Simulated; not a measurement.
## Calculated with an electronic-structure code: LaSi₂, vacancy hop by nudged elastic band

Launch command:

```bash
dft run input.yaml --threads 4 --pin off --max-ram 8192MiB --backend cpu --events-out ev --progress --plain --runs-dir out
```

The input file (plane waves):

```yaml
crystal:
  lattice:
    - [0.0, 8.55688, 0.0]
    - [8.55688, 0.0, 0.0]
    - [2.13922, 2.13922, -6.870889]
  atoms:
    - { symbol: Si, position: [0.20925083, 0.20787093, 0.17147581] }
    - { symbol: Si, position: [0.08472595, 0.33331014, 0.66461913] }
    - { symbol: Si, position: [0.16885759, 0.41868934, 0.32923616] }
    - { symbol: Si, position: [0.29173757, 0.29255312, 0.82988419] }
    - { symbol: La, position: [0.00295539, 0.00031045, 0.00306255] }
    - { symbol: La, position: [0.37549322, 0.12639063, 0.50012835] }
    - { symbol: Si, position: [0.21078181, 0.70826007, 0.16536039] }
    - { symbol: Si, position: [0.0856234, 0.83838671, 0.66463302] }
    - { symbol: Si, position: [0.17132615, 0.9165429, 0.32979274] }
    - { symbol: Si, position: [0.29114964, 0.79245166, 0.83176823] }
    - { symbol: La, position: [-0.00041249, 0.49935394, -0.00073678] }
    - { symbol: La, position: [0.37046687, 0.62532494, 0.50418158] }
    - { symbol: Si, position: [0.70748314, 0.21063398, 0.16847432] }
    - { symbol: Si, position: [0.57939805, 0.33129032, 0.66925801] }
    - { symbol: Si, position: [0.66967828, 0.41716843, 0.33099298] }
    - { symbol: La, position: [0.50196543, 0.00024917, -0.00184007] }
    - { symbol: La, position: [0.87316944, 0.12303011, 0.50478553] }
    - { symbol: Si, position: [0.70774508, 0.70870905, 0.16636641] }
    - { symbol: Si, position: [0.58318724, 0.83416263, 0.66645339] }
    - { symbol: Si, position: [0.66827195, 0.91961068, 0.33513709] }
    - { symbol: Si, position: [0.78816956, 0.79525102, 0.83456615] }
    - { symbol: La, position: [0.4986196, 0.49742532, -0.00047848] }
    - { symbol: La, position: [0.87711723, 0.62546704, 0.49721926] }
kpoints:
  mp_grid: { grid: [2, 2, 2] }
magnetization:
  spin_polarized: false
scf:
  occupations: { method: gaussian, width: 0.1 }
hamiltonian:
  pseudopotentials: { kind: paw }
  xc: pbe
basis:
  ecutwfc: 420
neb:
  images: 5
  relax_end_points: true
  climbing: true
  f_tol: 0.05
  max_iterations: 40
  order_check: false
  final_atoms:
    - { symbol: Si, position: [0.20925083, 0.20787093, 0.17147581] }
    - { symbol: Si, position: [0.08472595, 0.33331014, 0.66461913] }
    - { symbol: Si, position: [0.16885759, 0.41868934, 0.32923616] }
    - { symbol: Si, position: [0.29173757, 0.29255312, 0.82988419] }
    - { symbol: La, position: [0.00295539, 0.00031045, 0.00306255] }
    - { symbol: La, position: [0.37549322, 0.12639063, 0.50012835] }
    - { symbol: Si, position: [0.21078181, 0.70826007, 0.16536039] }
    - { symbol: Si, position: [0.0856234, 0.83838671, 0.66463302] }
    - { symbol: Si, position: [0.17132615, 0.9165429, 0.32979274] }
    - { symbol: Si, position: [0.29114964, 0.79245166, 0.83176823] }
    - { symbol: La, position: [-0.00041249, 0.49935394, -0.00073678] }
    - { symbol: La, position: [0.37046687, 0.62532494, 0.50418158] }
    - { symbol: Si, position: [0.79079141, 0.29123061, -0.16547246] }
    - { symbol: Si, position: [0.57939805, 0.33129032, 0.66925801] }
    - { symbol: Si, position: [0.66967828, 0.41716843, 0.33099298] }
    - { symbol: La, position: [0.50196543, 0.00024917, -0.00184007] }
    - { symbol: La, position: [0.87316944, 0.12303011, 0.50478553] }
    - { symbol: Si, position: [0.70774508, 0.70870905, 0.16636641] }
    - { symbol: Si, position: [0.58318724, 0.83416263, 0.66645339] }
    - { symbol: Si, position: [0.66827195, 0.91961068, 0.33513709] }
    - { symbol: Si, position: [0.78816956, 0.79525102, 0.83456615] }
    - { symbol: La, position: [0.4986196, 0.49742532, -0.00047848] }
    - { symbol: La, position: [0.87711723, 0.62546704, 0.49721926] }
```

Origin of the cell: a database entry, scaled a little.

The cell is 2×2×1 cells of LaSi2 with one Si taken out; atom 13 (Si) hops into the empty site, 2.29 Å away before the end points are relaxed. All atoms were shaken by about 0.02 Å first.

Output (shortened):

```
SCF iter   1: F=—  HF=-59553.490323 eV  Δρ=2.76e-3  dr2=8.41e-2
SCF iter   2: F=—  HF=-59553.484852 eV  Δρ=1.59e-3  dr2=2.35e-2  defer=24
SCF iter   3: F=—  HF=-59553.482250 eV  Δρ=3.24e-4  dr2=1.24e-3  defer=24
SCF iter   4: F=—  HF=-59553.482131 eV  Δρ=1.17e-4  dr2=1.39e-4  defer=24
SCF iter   5: F=—  HF=-59553.482119 eV  Δρ=2.71e-5  dr2=7.86e-6  defer=24
SCF iter   6: F=—  HF=-59553.482176 eV  Δρ=7.16e-6  dr2=4.33e-7  defer=36
SCF iter   7: F=-59553.482176 eV  HF=-59553.482176 eV  Δρ=2.08e-6  dr2=4.07e-8
NEB iter   1: max|band force component| = 6.046e-1 eV/Å  barrier→ = 0.8036 eV  barrier← = 0.8036 eV  Δτ_max = 0.1089 Å  (53 SCF iters)
NEB iter   2: max|band force component| = 4.112e-1 eV/Å  barrier→ = 0.7606 eV  barrier← = 0.7606 eV  CI = image 3  Δτ_max = 0.0655 Å  (35 SCF iters)
NEB iter   3: max|band force component| = 1.029e-1 eV/Å  barrier→ = 0.7072 eV  barrier← = 0.7072 eV  CI = image 3  Δτ_max = 0.0281 Å  (30 SCF iters)
NEB iter   4: max|band force component| = 3.482e-2 eV/Å  barrier→ = 0.7015 eV  barrier← = 0.7014 eV  CI = image 3  Δτ_max = 0.0174 Å  (28 SCF iters)
NEB iter   5: max|band force component| = 6.060e-2 eV/Å  barrier→ = 0.7001 eV  barrier← = 0.7000 eV  CI = image 3  Δτ_max = 0.0149 Å  (5 SCF iters)
NEB iter   6: max|band force component| = 3.136e-2 eV/Å  barrier→ = 0.6996 eV  barrier← = 0.6996 eV  CI = image 3  Δτ_max = 0.0000 Å  (24 SCF iters)
--- NEB band (7 images, 6 band iterations, 175 SCF iterations, 57 more in tests of the images' electronic states and relaxations of end points) ---
  forward barrier  = 0.699635 eV
  backward barrier = 0.699616 eV
  lagrangian_above_aufbau_ev (what the smearing adds, to first order; not taken off the barriers): saddle image -0.034087 eV, end points -0.031457 and -0.031277 eV
  climbing image's point = of an order that was not read
  energies are F+E_penalty+E_count in eV, relative to image 0
  image     s (Å)  Δ vs image 0  max|band force component| (eV/Å)
      0    0.0000      0.000000                                 —
      1    0.3613      0.158569                          1.047e-2
      2    0.7224      0.507452                          3.136e-2
  *   3    1.0835      0.699635                          1.172e-2
      4    1.4449      0.507132                          3.133e-2
      5    1.8064      0.158025                          1.038e-2
      6    2.1680      0.000019                                 —
```

The converged band:

| image | path over all atoms (Å) | ΔF (eV) | Si x | y | z (Å) |
| --- | --- | --- | --- | --- | --- |
| 0 | 0.00 | 0.000 | 2.15 | 6.42 | -1.03 |
| 1 | 0.36 | 0.159 | 2.14 | 6.41 | -0.72 |
| 2 | 0.72 | 0.507 | 2.14 | 6.41 | -0.36 |
| 3 | 1.08 | 0.700 | 2.14 | 6.43 | 0.00 |
| 4 | 1.44 | 0.507 | 2.15 | 6.43 | 0.36 |
| 5 | 1.81 | 0.158 | 2.15 | 6.42 | 0.72 |
| 6 | 2.17 | 0.000 | 2.15 | 6.42 | 1.04 |

Highest image (3), forces in eV/Å:

```xyz
23
Lattice="0.000 8.557 0.000 8.557 0.000 0.000 2.139 2.139 -6.871" Properties=species:S:1:pos:R:3:forces:R:3 pbc="T T T" image=3
Si    2.163    2.133   -1.124    0.001    0.003    0.000
Si    4.298    1.982   -4.714    0.001    0.004    0.002
Si    4.269    2.148   -2.341    0.002   -0.002   -0.002
Si    4.264    4.278   -5.646    0.001   -0.005   -0.001
La   -0.032    0.039    0.001   -0.001    0.001    0.000
La    2.152    4.288   -3.380    0.000    0.001    0.005
Si    6.407    2.153   -1.179    0.000   -0.001    0.001
Si    8.559    2.146   -4.595    0.001    0.001    0.005
Si    8.557    2.145   -2.274   -0.001   -0.001   -0.005
Si    8.550    4.297   -5.690    0.001    0.000   -0.001
La    4.307    0.043   -0.036   -0.002   -0.001    0.008
La    6.413    4.290   -3.435   -0.002    0.002    0.000
Si    2.139    6.425    0.001   -0.002    0.002    0.000
Si    4.286    6.533   -4.648   -0.003   -0.012    0.008
Si    4.171    6.418   -2.221    0.012    0.003   -0.008
La   -0.036    4.257    0.038    0.001    0.002   -0.008
La    2.159    8.545   -3.435   -0.005    0.005    0.000
Si    6.426    6.440   -1.223    0.005   -0.001    0.001
Si    8.555    6.435   -4.529    0.002   -0.002    0.001
Si    8.722    6.405   -2.155   -0.004   -0.001   -0.002
Si    8.570    8.541   -5.745   -0.003   -0.001   -0.001
La    4.307    4.258    0.001   -0.002    0.002    0.000
La    6.416    8.551   -3.489   -0.001    0.000   -0.005
```

Barrier of this path: 0.70 eV forwards, 0.70 eV backwards, after 6 band iterations.

Caveats: no spin-orbit coupling, though heavy elements are present; the k mesh is coarse if the cell is a metal; a small cell with a neutral vacancy and no spin, whose shape can make like sites unlike; the cell is held at a rescaled volume, and strain moves barriers; the hop was drawn among near neighbours and need not be the easiest path; few images and a loose tolerance, and neither the top nor the ends were tested for their order.

It ran for 4.6 min on 4 threads of Arm Neoverse V2, with other jobs on the host, peak memory 3 GiB, from the program's own first density.
